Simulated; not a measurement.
# CdMoO4: from the listed structure to its properties, part 4 of 4

This session takes CdMoO4 and sets out to find the equilibrium cell and repeat the electronic structure at other levels of theory.

unnamed code; DFT PBE, scalar-relativistic, plane waves, PAW. The steps go on from the part before. Steps at another level of theory say so in their titles or inputs.

## Step 5: Level of theory: HSE06

input.yaml

```yaml
crystal:
  lattice:
    - [-2.6145859895, 2.6145859895, 5.696666866]
    - [2.6145859895, -2.6145859895, 5.696666866]
    - [2.6145859895, 2.6145859895, -5.696666866]
  atoms:
    - { symbol: Cd, position: [0.75, 0.25, 0.5] }
    - { symbol: Cd, position: [0.0, 0.0, 0.0] }
    - { symbol: Mo, position: [0.25, 0.75, 0.5] }
    - { symbol: Mo, position: [0.5, 0.5, 0.0] }
    - { symbol: O, position: [0.0121756853, 0.9085033722, 0.5913270231] }
    - { symbol: O, position: [0.6585033722, 0.5671763491, 0.3963276868] }
    - { symbol: O, position: [0.3171763491, 0.4208486623, 0.4086729769] }
    - { symbol: O, position: [0.1708486623, 0.2621756853, 0.6036723132] }
    - { symbol: O, position: [0.7378243147, 0.3414966278, 0.9086729769] }
    - { symbol: O, position: [0.0914966278, 0.6828236509, 0.1036723132] }
    - { symbol: O, position: [0.4328236509, 0.8291513377, 0.0913270231] }
    - { symbol: O, position: [0.5791513377, 0.9878243147, 0.8963276868] }
basis:
  ecutwfc: 420
kpoints:
  mp_grid: { grid: [6, 6, 6] }
  band_path:
    path:
      - [[0.0, 0.0, 0.0], [0.0, 0.0, 0.5], [0.25, 0.25, 0.25], [0.0, 0.5, 0.0], [0.0, 0.0, 0.0], [0.5, 0.5, -0.5], [0.30266283, 0.69733717, -0.30266283]]
      - [[-0.30266283, 0.30266283, 0.30266283], [0.0, 0.0, 0.0]]
      - [[0.0, 0.0, 0.5], [-0.10532567, 0.10532567, 0.5]]
      - [[0.5, 0.5, -0.10532567], [0.5, 0.5, -0.5]]
    npoints: 4
hamiltonian:
  xc: hse06
scf:
  occupations: { method: gaussian, width: 0.02 }
output:
  forces: true
  stress: true
  eigenvalues: true
  populations: true
  dos: { projected: true, de: 0.02 }
  bader: false
```

Run with:

```console
$ dft run input.yaml --threads 8 --pin off --max-ram 22528MiB --backend cpu --events-out ev --progress --plain --runs-dir out
```

Output:

```text
Warning: output.stress: scf.convergence.dr2_threshold = 1e-7 eV (the SCF's general default) is looser than the 1.2e-9 eV advised for a printed stress (1e-10 eV for each atom of the cell: 12). What an SCF threshold leaves in a stress goes as its square root, and in the free energy as the threshold itself, and one threshold admits the most on a small cell: of the crystals measured, under no hybrid functional and no lock of the moments, on runs that ended without the residual-converged pass, on stresses that held no estimate of that error, the worst erred by over 100 MPa in a component at 1e-7 eV an atom and by under 5 at 1e-10. Set scf.convergence.dr2_threshold to 1.2e-9 eV or tighter. The threshold is an SCF's pass mark: one that does not reach it within its budget of iterations ends unconverged, or closes short of it on a stop that the run arms, and scf.convergence.dr2_threshold's page says what that costs each kind of run
Warning: output.stress: scf.exx.energy_threshold = 1e-6 eV is looser than the 1.2e-7 eV advised for a stress under a hybrid functional (1e-8 eV for each atom of the cell: 12). Every SCF of the exchange loop can meet its threshold on dr2 while the loop round them stops early: no threshold on dr2 bounds what that leaves in the stress. Set scf.exx.energy_threshold to 1.2e-7 eV or tighter. The threshold is the loop's pass mark: a loop that does not reach it within its budget of cycles ends unconverged, and scf.exx.energy_threshold's page has the law
Warning: RAYON_NUM_THREADS=8 ignored (pool sized by the plan → 8); use --threads N
Engine: dft, aarch64-unknown-linux-gnu
Pseudopotentials: kind: paw
Pseudopotential: Cd, paw, valence charge 20, recommended cutoff 420 eV (normal), Cd.paw
Pseudopotential: Mo, paw, valence charge 14, recommended cutoff 420 eV (normal), Mo.paw
Pseudopotential: O, paw, valence charge 6, recommended cutoff 420 eV (normal), O.paw
Functional definition: HSE06
  parameter a = 0.25
  parameter omega = 0.11/bohr
  exchange = pbe_x - a*pbe_x_sr(omega) + a*exact_x_sr(omega)
  correlation = pbe_c
Crystal: 12 atoms, lattice volume = 155.771 Å³
Basis set: ecut = 420 eV, 3051 PW (Γ), exchange–correlation on 96×96×96 points (8 copies of the dense FFT grid, shifted against one another)
Bands: 70, of which v1, the nominal top of the filled ones, is band 58 counted from 1 (57 counted from 0)
Symmetry: 8 space group operations
Space group: I41/a (ITA 88), of the structure as read, at distance tolerance 5.4e-5 Å
k-points: 36 of 216
Non-local potential: Cd, projectors of the file, l = 0: 3, l = 1: 2, l = 2: 2, l = 3: 1
Non-local potential: Mo, projectors of the file, l = 0: 3, l = 1: 2, l = 2: 2, l = 3: 1
Non-local potential: O, projectors of the file, l = 0: 2, l = 1: 2, l = 2: 1
PAW form: soft (Blöchl's): semilocal exchange-correlation on the pseudo side does not see the compensation charge
PAW frozen core: Cd, regenerated for the run's functional, and the local potential with it (the file was generated under x = pbe(κ = 0.804, μ = 0.2195149727645171), c = pbe(β = 0.06672455060314922))
PAW frozen core: Mo, regenerated for the run's functional, and the local potential with it (the file was generated under x = pbe(κ = 0.804, μ = 0.2195149727645171), c = pbe(β = 0.06672455060314922))
PAW frozen core: O, regenerated for the run's functional, and the local potential with it (the file was generated under x = pbe(κ = 0.804, μ = 0.2195149727645171), c = pbe(β = 0.06672455060314922))
PAW one-centre angular grid: Cd, 590 points (default); XC on 64 Gauss nodes
PAW one-centre angular grid: Mo, 590 points (default); XC on 64 Gauss nodes
PAW one-centre angular grid: O, 110 points (default); XC on 96 Gauss nodes
Initial density: superposition of atomic densities (neutral atoms: chi_scale 0, normalization atom), corrected by the library's trained network
Initial wavefunctions: pseudopotential atomic-orbital guess
Functional: x = pbe(κ = 0.804, μ = 0.2195149727645171), c = pbe(β = 0.06672455060314922), warm-up for x = pbe(κ = 0.804, μ = 0.2195149727645171) + 0.25 (exact − pbe) at short range (hse, ω = 0.20786987370883472 Å⁻¹), c = pbe(β = 0.06672455060314922); HSE06 as pw.x's `hse` composes it (authors' and Libxc's form: `xc: wpbeh`)
SCF iter   1: F=—  HF=-30961.475604 eV  |F-HF|=—  |Δ(HF+E_count)|=         —  Δρ=2.70e-3  dr2=1.08e-2  ethr=1.77e-3  ⟨swp⟩=5.1  Hψ=10488  notcnv=0
preconditioner: auto → none  [insulator: Δε(μ)=2.417 eV  Ē_g=11.040 eV  σ=0.020 eV  W_gap=1.00  n_scr=36 (ndim 8)  ℏωp=27.3 eV  f_vac=0.054  D(μ)=0.00/eV (n_scr^D=0)]
SCF iter   2: F=—  HF=-30961.480384 eV  |F-HF|=—  |Δ(HF+E_count)|=   4.78e-3  Δρ=3.33e-3  dr2=2.56e-2  ethr=9.33e-6  ⟨swp⟩=4.0  Hψ=7528  notcnv=0
iter 3 solved again at ethr=6.79e-7 eV; its pass at ethr=9.33e-6 eV (dr2=7.88e-4 eV) is discarded
SCF iter   3: F=—  HF=-30961.476467 eV  |F-HF|=—  |Δ(HF+E_count)|=   3.92e-3  Δρ=8.63e-4  dr2=7.93e-4  ethr=6.79e-7  ⟨swp⟩=2.0  Hψ=10758  notcnv=0
SCF iter   4: F=-30961.476762 eV  HF=-30961.476703 eV  |F-HF|=5.90e-5  |Δ(HF+E_count)|=   2.37e-4  Δρ=2.61e-4  dr2=3.18e-5  ethr=6.79e-7  ⟨swp⟩=2.0  Hψ=4608  notcnv=0
SCF 1 stopped early in 4 iterations: F = -30961.476762 eV  dr2 = 3.18e-5
Initial density: handed on by an earlier stage of this run
Initial wavefunctions: those handed on with the density
Functional: x = pbe(κ = 0.804, μ = 0.2195149727645171) + 0.25 (exact − pbe) at short range (hse, ω = 0.20786987370883472 Å⁻¹), c = pbe(β = 0.06672455060314922); HSE06 as pw.x's `hse` composes it (authors' and Libxc's form: `xc: wpbeh`)
Exchange kernel: α = 0.2500, screened, ω = 0.2079 Å⁻¹, Wigner–Seitz truncation, v(0) = 1046.9316 eV·Å³, q-mesh 6×6×6, nearest image of the exchange supercell L = 31.38 Å, pair-density grid 32×32×32, without the augmentation charges, whose exchange is taken in its separable form by FFT convolution over the k-point mesh (sized by the pseudopotential files, 40×40×27 at the most), smooth part of the exact exchange by density-matrix convolution
Frozen-core exchange: fock
SCF iter   1: F=—  HF=-30970.255493 eV  |F-HF|=—  |Δ(HF+E_count)|=         —  Δρ=2.07e-2  dr2=1.17e0  ethr=2.74e-7  ⟨swp⟩=6.9  Hψ=12447  notcnv=0
preconditioner: auto → none  [insulator: Δε(μ)=4.124 eV  Ē_g=13.429 eV  σ=0.020 eV  W_gap=1.00  n_scr=36 (ndim 8)  ℏωp=27.3 eV  f_vac=0.055  D(μ)=0.00/eV (n_scr^D=0)]
SCF iter   2: F=—  HF=-30970.367158 eV  |F-HF|=—  |Δ(HF+E_count)|=   1.12e-1  Δρ=2.84e-2  dr2=1.90e0  ethr=2.74e-7  ⟨swp⟩=6.0  Hψ=11966  notcnv=0
SCF iter   3: F=—  HF=-30970.027618 eV  |F-HF|=—  |Δ(HF+E_count)|=   3.40e-1  Δρ=6.88e-3  dr2=6.14e-2  ethr=2.74e-7  ⟨swp⟩=5.0  Hψ=10853  notcnv=0
SCF iter   4: F=—  HF=-30970.069579 eV  |F-HF|=—  |Δ(HF+E_count)|=   4.20e-2  Δρ=1.81e-3  dr2=3.10e-3  ethr=2.74e-7  ⟨swp⟩=4.0  Hψ=9277  notcnv=0
SCF iter   5: F=—  HF=-30970.072705 eV  |F-HF|=—  |Δ(HF+E_count)|=   3.13e-3  Δρ=8.72e-4  dr2=1.56e-3  ethr=2.74e-7  ⟨swp⟩=4.0  Hψ=7625  notcnv=0
SCF iter   6: F=—  HF=-30970.072493 eV  |F-HF|=—  |Δ(HF+E_count)|=   2.12e-4  Δρ=3.74e-4  dr2=3.09e-4  ethr=2.74e-7  ⟨swp⟩=3.1  Hψ=5395  notcnv=0
SCF iter   7: F=—  HF=-30970.072498 eV  |F-HF|=—  |Δ(HF+E_count)|=   5.15e-6  Δρ=1.63e-4  dr2=4.66e-5  ethr=2.64e-7  ⟨swp⟩=3.0  Hψ=5436  notcnv=0
SCF iter   8: F=-30970.072481 eV  HF=-30970.072488 eV  |F-HF|=7.06e-6  |Δ(HF+E_count)|=   9.54e-6  Δρ=5.84e-5  dr2=7.42e-6  ethr=3.35e-8  ⟨swp⟩=2.8  Hψ=4674  notcnv=0
SCF 2 stopped early in 8 iterations: F = -30970.072481 eV  dr2 = 7.42e-6
  Residual-converged pass: ⟨swp⟩=4.0  Hψ=7726  notcnv=0  max |occ|·‖R‖ = 6.4e-6 eV (tolerance 6.7e-6 eV)  dr2=7.71e-6  dr2_onsite=4.52e-7  max |Δocc| = 0.0e0
hybrid outer 1: dexx = +6.536e-2 eV, tail = 1.69e-4 eV
Exchange kernel: α = 0.2500, screened, ω = 0.2079 Å⁻¹, Wigner–Seitz truncation, v(0) = 1046.9316 eV·Å³, q-mesh 6×6×6, nearest image of the exchange supercell L = 31.38 Å, pair-density grid 32×32×32, without the augmentation charges, whose exchange is taken in its separable form by FFT convolution over the k-point mesh (sized by the pseudopotential files, 40×40×27 at the most), smooth part of the exact exchange by density-matrix convolution
Frozen-core exchange: fock
SCF iter   1: F=—  HF=-30970.071974 eV  |F-HF|=—  |Δ(HF+E_count)|=         —  Δρ=6.31e-5  dr2=3.62e-6  ethr=7.28e-7  ⟨swp⟩=3.1  Hψ=5771  notcnv=0
preconditioner: auto → none  [insulator: Δε(μ)=3.800 eV  Ē_g=13.163 eV  σ=0.020 eV  W_gap=1.00  n_scr=36 (ndim 8)  ℏωp=27.3 eV  f_vac=0.059  D(μ)=0.00/eV (n_scr^D=0)]
SCF iter   2: F=—  HF=-30970.071977 eV  |F-HF|=—  |Δ(HF+E_count)|=   2.69e-6  Δρ=3.38e-5  dr2=9.66e-7  ethr=2.93e-9  ⟨swp⟩=4.0  Hψ=7086  notcnv=0
SCF iter   3: F=—  HF=-30970.071977 eV  |F-HF|=—  |Δ(HF+E_count)|=   8.48e-8  Δρ=2.02e-5  dr2=3.69e-7  ethr=7.90e-10  ⟨swp⟩=3.0  Hψ=5834  notcnv=0
SCF iter   4: F=—  HF=-30970.071977 eV  |F-HF|=—  |Δ(HF+E_count)|=   3.23e-8  Δρ=5.67e-6  dr2=6.34e-8  ethr=3.08e-10  ⟨swp⟩=3.2  Hψ=5235  notcnv=0
SCF iter   5: F=-30970.071977 eV  HF=-30970.071977 eV  |F-HF|=3.78e-10  |Δ(HF+E_count)|=   1.38e-8  Δρ=2.30e-6  dr2=2.66e-9  ethr=5.31e-11  ⟨swp⟩=3.1  Hψ=5209  notcnv=0
SCF 3 converged in 5 iterations: F = -30970.071977 eV  dr2 = 2.66e-9
  Residual-converged pass: ⟨swp⟩=3.0  Hψ=6370  notcnv=0  max |occ|·‖R‖ = 1.0e-6 eV (tolerance 1.1e-6 eV)  dr2=2.80e-9  dr2_onsite=8.30e-10  max |Δocc| = 0.0e0
hybrid outer 2: dexx = +2.766e-6 eV, tail = 9.75e-8 eV, Δε = 3.81e-3 eV (about 1.00e-4 eV left of the loop's levels), ΔF = 2.69e-2 eV/Å (tail 3.17e-3)
Exchange kernel: α = 0.2500, screened, ω = 0.2079 Å⁻¹, Wigner–Seitz truncation, v(0) = 1046.9316 eV·Å³, q-mesh 6×6×6, nearest image of the exchange supercell L = 31.38 Å, pair-density grid 32×32×32, without the augmentation charges, whose exchange is taken in its separable form by FFT convolution over the k-point mesh (sized by the pseudopotential files, 40×40×27 at the most), smooth part of the exact exchange by density-matrix convolution
Frozen-core exchange: fock
SCF iter   1: F=—  HF=-30970.071977 eV  |F-HF|=—  |Δ(HF+E_count)|=         —  Δρ=4.12e-6  dr2=7.99e-9  ethr=4.20e-10  ⟨swp⟩=4.8  Hψ=5720  notcnv=0
preconditioner: auto → none  [insulator: Δε(μ)=3.800 eV  Ē_g=13.162 eV  σ=0.020 eV  W_gap=1.00  n_scr=36 (ndim 8)  ℏωp=27.3 eV  f_vac=0.059  D(μ)=0.00/eV (n_scr^D=0)]
SCF iter   2: F=-30970.071977 eV  HF=-30970.071977 eV  |F-HF|=4.77e-10  |Δ(HF+E_count)|=   2.93e-9  Δρ=2.13e-6  dr2=1.69e-9  ethr=6.68e-12  ⟨swp⟩=3.2  Hψ=6133  notcnv=0
SCF 4 converged in 2 iterations: F = -30970.071977 eV  dr2 = 1.69e-9
  Residual-converged pass: ⟨swp⟩=3.0  Hψ=5433  notcnv=0  max |occ|·‖R‖ = 7.7e-7 eV (tolerance 8.2e-7 eV)  dr2=1.69e-9  dr2_onsite=1.58e-10  max |Δocc| = 0.0e0
hybrid outer 3: dexx = +3.859e-9 eV, tail = 3.75e-9 eV, Δε = 1.87e-4 eV (about 4.27e-5 eV left of the loop's levels), ΔF = 2.62e-4 eV/Å (tail 2.26e-4)
NSCF: frozen V_eff on 40 k-points
hybrid SCF converged: 3 outer / 15 inner (+4 warm-up), last move |dexx| = 3.86e-9 eV, tail = 3.75e-9 eV
Stability not checked: this state was not tested for a lower state beside it, because the functional holds exact exchange (a hybrid, or Hartree-Fock), whose exchange loop this test does not read (fock_operator; see scf.lower_state_search)
Free energy (F): -30970.071977 eV
Frozen-core exchange: fock
Harris-Foulkes:  -30970.071977 eV  (|F-HF|=4.77e-10)
Internal energy: -30970.071977 eV  (E = F + TS)
E sigma→0 (E₀):  -30970.071977 eV
Fermi energy:    8.991334 eV
--- Per-component energies (eV) ---
  E_band       = -1616.417622
  E_kinetic    = 3282.796814
  E_local      = -11657.738673  (includes V_loc(G=0)·N_el)
  E_nonlocal   = 725.289004
  E_hartree    = 4804.802773
  E_xc         = -1042.096486
  E_vxc        = -1303.468528  (∫ρ·V_xc dr)
  E_exx        = -412.937454  (= α·E_x^exact, valence–valence)
  E_paw        = -15692.653034  (= ΣΔE_a)
  E_vpaw       = -1447.046022  (= ΣTr[D̂ρ^β])
  E_aug_tail   = 0.019495  (compensation charges beyond the density's cutoff)
  E_ewald      = -10975.258639
  E_core_change = -2.295779  (= ΣΔE_core)
  E_smearing   = -0.000000  (= −TS)
  E_closure    = 0.000001  (closes the sum)
  Σ components = -30970.071977   (vs F -30970.071977, Δ=0.00e0)
--- Forces (eV/Å), atoms counted from 1 ---
  atom   1  Cd     0.00000000     0.00000000     0.00000000
  atom   2  Cd     0.00000000    -0.00000000     0.00000000
  atom   3  Mo     0.00000000     0.00000000     0.00000000
  atom   4  Mo     0.00000000     0.00000000     0.00000000
  atom   5  O     -0.71057621     0.43432030     0.55152935
  atom   6  O     -0.43432030    -0.71057621     0.55152935
  atom   7  O      0.71057621    -0.43432030     0.55152935
  atom   8  O      0.43432030     0.71057621     0.55152935
  atom   9  O      0.71057621    -0.43432030    -0.55152935
  atom  10  O      0.43432030     0.71057621    -0.55152935
  atom  11  O     -0.71057621     0.43432030    -0.55152935
  atom  12  O     -0.43432030    -0.71057621    -0.55152935
  max |Σ_I F_I| component: 1.11e-16 eV/Å
--- Stress (GPa, compression-positive) ---
       -7.338195       0.000000       0.000000
       -0.000000      -7.338195       0.000000
        0.000000       0.000000      -6.761172
  P = ⅓ Tr σ = -7.1459 GPa (-71.459 kbar)
--- Band table (eV; the first three rows and the last of 36) ---
  k-point 0: bands = ["-97.4274", "-97.4274", "-57.5734", "-57.5707", "-57.2090", "-57.2090", "-57.2087", "-57.2087", "-57.1778", "-57.1768", "-30.4300", "-30.4300", "-30.4211", "-30.4211", "-30.4077", "-30.3672", "-11.7551", "-10.8665", "-10.6543", "-10.6403", "-10.6403", "-10.5481", "-10.4623", "-10.4623", "-0.0093", "-0.0093", "0.0171", "0.1683", "0.3323", "0.3330", "0.3708", "0.4040", "0.4040", "0.4123", "2.0241", "2.0717", "2.8053", "2.8183", "2.8183", "2.9731", "3.0539", "3.6359", "3.6359", "3.9703", "4.2400", "4.2697", "4.8261", "4.8261", "5.9196", "5.9619", "6.0078", "6.0078", "6.0322", "6.0322", "6.5295", "6.8758", "7.0900", "7.0900", "10.9136", "12.1395", "12.4322", "12.5596", "12.9515", "14.4419", "14.4419", "14.5648", "14.6133", "14.6133", "15.3551", "16.3434"]
  k-point 1: bands = ["-97.4274", "-97.4274", "-57.5732", "-57.5709", "-57.2089", "-57.2089", "-57.2087", "-57.2087", "-57.1777", "-57.1769", "-30.4304", "-30.4295", "-30.4243", "-30.4218", "-30.4025", "-30.3690", "-11.6416", "-10.8361", "-10.6972", "-10.6883", "-10.6608", "-10.6336", "-10.4831", "-10.4103", "0.0110", "0.0264", "0.0286", "0.1819", "0.2711", "0.3195", "0.3713", "0.3989", "0.4017", "0.4228", "2.1269", "2.2488", "2.4361", "2.6099", "3.0258", "3.0576", "3.1058", "3.5368", "3.7134", "3.9006", "4.3706", "4.5854", "4.8595", "4.9769", "5.4892", "5.6709", "5.8327", "6.0582", "6.2196", "6.2205", "6.6268", "6.7428", "6.8248", "7.0912", "11.2752", "12.2287", "12.4243", "12.5351", "12.9138", "14.2483", "14.2819", "14.5377", "14.6442", "14.9799", "15.4377", "15.9658"]
  k-point 2: bands = ["-97.4274", "-97.4274", "-57.5727", "-57.5714", "-57.2089", "-57.2089", "-57.2087", "-57.2087", "-57.1776", "-57.1771", "-30.4310", "-30.4285", "-30.4281", "-30.4237", "-30.3928", "-30.3744", "-11.3605", "-10.8787", "-10.8118", "-10.7213", "-10.7104", "-10.6189", "-10.5510", "-10.4440", "0.0497", "0.0764", "0.0866", "0.1443", "0.2511", "0.2627", "0.3395", "0.4213", "0.4351", "0.4549", "2.1579", "2.2130", "2.4943", "2.6373", "2.7581", "2.9681", "3.6881", "3.7317", "3.8139", "3.9620", "4.5147", "4.8115", "4.9004", "4.9611", "5.1926", "5.4054", "5.7212", "5.7473", "6.0768", "6.4031", "6.4286", "6.6020", "6.6210", "6.9063", "11.9378", "12.4296", "12.4364", "12.6134", "13.0028", "14.1947", "14.3411", "14.4835", "14.9149", "15.0512", "15.2773", "15.3515"]
  k-point 35: bands = ["-97.4274", "-97.4274", "-57.5720", "-57.5720", "-57.2091", "-57.2091", "-57.2086", "-57.2086", "-57.1773", "-57.1773", "-30.4373", "-30.4373", "-30.4138", "-30.4138", "-30.3876", "-30.3876", "-11.3647", "-11.3647", "-10.6478", "-10.6478", "-10.5661", "-10.5661", "-10.4537", "-10.4537", "0.0777", "0.0777", "0.1323", "0.1323", "0.2828", "0.2828", "0.3056", "0.3056", "0.4344", "0.4344", "2.1594", "2.1594", "2.5802", "2.5802", "2.8614", "2.8614", "3.6431", "3.6431", "3.7223", "3.7223", "4.5285", "4.5285", "4.9553", "4.9553", "5.2315", "5.2315", "5.5040", "5.5040", "6.8062", "6.8062", "6.8791", "6.8791", "6.9864", "6.9864", "11.1537", "11.1537", "12.5050", "12.5050", "13.8921", "13.8921", "14.1410", "14.1410", "14.9963", "14.9963", "15.8592", "15.8592"]
--- Löwdin populations: 12 sites ---
  site symbol       q [e]
     0     Cd     18.4147
     1     Cd     18.4147
     2     Mo     12.2332
     3     Mo     12.2332
     4      O      6.7586
     5      O      6.7586
     6      O      6.7586
     7      O      6.7586
     8      O      6.7586
     9      O      6.7586
    10      O      6.7586
    11      O      6.7586
  spilling = 0.005480 (of n_electrons = 116.000000)
```

It took 15 min on 8 threads of Arm Neoverse V2, shared host; peak memory 11 GiB.

Site by site:

```
atom  Löwdin electrons
 Cd1             18.41
 Cd2             18.41
 Mo3             12.23
 Mo4             12.23
  O5              6.76
  O6              6.76
  O7              6.76
  O8              6.76
  O9              6.76
 O10              6.76
 O11              6.76
 O12              6.76
```

The Löwdin counts miss 0.64 of the 116 electrons, which the atomic orbitals do not span, so they are no charges.

From bands.tsv, the levels nearest the gap at the path's corners, in eV from the valence-band top:

```
point  band 55  band 56  band 57  band 58  band 59  band 60  band 61  band 62
    Γ    -0.57    -0.22    -0.01    -0.01     3.82     5.04     5.33     5.46
    X    -0.53    -0.53    -0.51    -0.51     5.26     5.26     5.46     5.46
    P    -0.62    -0.62    -0.51    -0.51     5.26     5.26     5.45     5.45
    N    -0.62    -0.53    -0.34    -0.20     4.83     5.01     5.17     5.28
    Γ    -0.57    -0.22    -0.01    -0.01     3.82     5.04     5.33     5.46
    M    -0.22    -0.22    -0.11    -0.11     4.06     4.06     5.41     5.41
    S    -0.52    -0.49    -0.24    -0.13     4.68     4.80     5.27     5.31
   S0    -0.52    -0.49    -0.24    -0.13     4.68     4.80     5.27     5.31
    Γ    -0.57    -0.22    -0.01    -0.01     3.82     5.04     5.33     5.46
    X    -0.53    -0.53    -0.51    -0.51     5.26     5.26     5.46     5.46
    R    -0.77    -0.47    -0.44    -0.32     5.08     5.29     5.33     5.47
    G    -0.77    -0.47    -0.44    -0.32     5.08     5.29     5.33     5.47
    M    -0.22    -0.22    -0.11    -0.11     4.06     4.06     5.41     5.41
```

Highest filled and lowest empty level along the path:

```
distance (1/Å)  highest filled (eV)  lowest empty (eV)
          0.00                -0.01               3.82
          0.85                -0.51               5.26
          1.13                -0.51               5.26
          1.73                -0.20               4.83
          2.39                -0.01               3.82
          2.94                -0.11               4.06
          3.41                -0.13               4.68
          3.96                -0.04               3.98
          4.23                -0.41               5.19
          4.49                -0.22               4.76
```

States per cell in windows of 1 eV, from dos.tsv and pdos.tsv (zero at the valence-band top):

```
from  to  total  Cd 4d  Mo 4d   O 2p
  -7  -6  15.76  14.55   0.21   0.96
  -6  -5   2.18   0.13   0.57   1.26
  -5  -4   8.10   0.42   2.22   4.98
  -4  -3   9.70   0.44   2.60   6.11
  -3  -2   7.54   0.22   0.59   6.19
  -2  -1   8.57   0.22   0.23   7.73
  -1   0  11.83   0.21   0.13  11.21
   0   1   0.09   0.00   0.00   0.09
   1   2   0.00   0.00   0.00   0.00
   2   3   0.00   0.00   0.00   0.00
   3   4   0.09   0.00   0.05   0.01
   4   5   2.52   0.00   1.33   0.64
   5   6   5.77   0.01   3.14   1.90
   6   7   3.29   0.00   1.51   0.81
   7   8   8.19   0.01   4.08   2.64
```

The solved bands begin to run out at 8.2 eV, so nothing above is shown.

A further 52 or so states lie below the table's range.

## Step 6: Summary of results

What follows sums up all 4 parts. Changes of volume or cell count from the first structure of part 1.

| quantity | value |
| --- | --- |
| relaxed cell (conventional) | a = 5.229 Å, b = 5.229 Å, c = 11.393 Å, α = 90.00°, β = 90.00°, γ = 90.00° |
| space group (0.01 Å) | I4_1/a (No. 88) |
| volume | 12.98 Å³/atom |
| formation energy (elements from runs with the same settings, not shown) | -1.73 eV/atom |
| gap (HSE06) | 3.79 eV, indirect on the path |

In words: The relaxed volume is 4.7 % larger than at the start. PBE usually gives cells somewhat too large.
